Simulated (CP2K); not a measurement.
AgPd:

```xyz
2
Lattice="4.9128 0.0000 0.0000 4.1012 2.7047 0.0000 4.1012 1.2306 2.4086" Properties=species:S:1:pos:R:3 pbc="T T T"
Ag    0.0000    0.0000    0.0000
Pd    6.5576    1.9677    1.2043
```

The cell comes from a database or a generator and needn't be the stable form of this composition.

* Program: CP2K 2026.2
* Task: single point
* Functional: PBE
* Potentials or basis: POTENTIAL_UZH Ag GTH-PBE-q11, Pd GTH-PBE-q18; TZVP-MOLOPT-PBE-GTH basis
* Density cutoff: 6803 eV
* k mesh: 11 × 11 × 11
* Occupations: fermi-dirac, width 0.05 eV
* Spin: no spin polarisation

On this cell: pressure 4.1 GPa; largest force under 0.003 eV/Å; band gap on the k mesh none (metal or under the smearing width).

The same run follows on a disturbed copy (atoms moved at random, drawn with an rms of 0.05 Å):

```xyz
2
Lattice="4.9128 0.0000 0.0000 4.1012 2.7047 0.0000 4.1012 1.2306 2.4086" Properties=species:S:1:pos:R:3 pbc="T T T"
Ag   -0.0066   -0.0107    0.0036
Pd    6.5214    2.0146    1.1230
```

**Question.** What does the disturbed cell give?

**Answer.** The energy (extrapolated to zero smearing) moves by +5.8 meV/atom; pressure 4.3 GPa; largest force 0.280 eV/Å; band gap on the k mesh none (metal or under the smearing width).

Forces in eV/Å, atoms in the order of the input:
```
Ag  -0.223  0.040 -0.166
Pd   0.223 -0.040  0.166
```

Stress tensor (GPa, compression positive):
```
 4.79 -0.15  0.20
-0.15  4.10 -0.04
 0.20 -0.04  4.09
```

Caveats: the basis of atomic orbitals isn't converged, which shifts pressures, moduli and gaps.

Time and hardware: of two timed runs behind this (PBE single point; inputs of 2 atoms), the shorter took 11 min of wall time and the longer 13 min, on one thread of Intel Xeon Platinum 8375C (Ice Lake). Launch command: `OMP_NUM_THREADS=1 cp2k.psmp -i agpd_scf.inp -o agpd_scf.out`. The hosts were shared with other jobs.
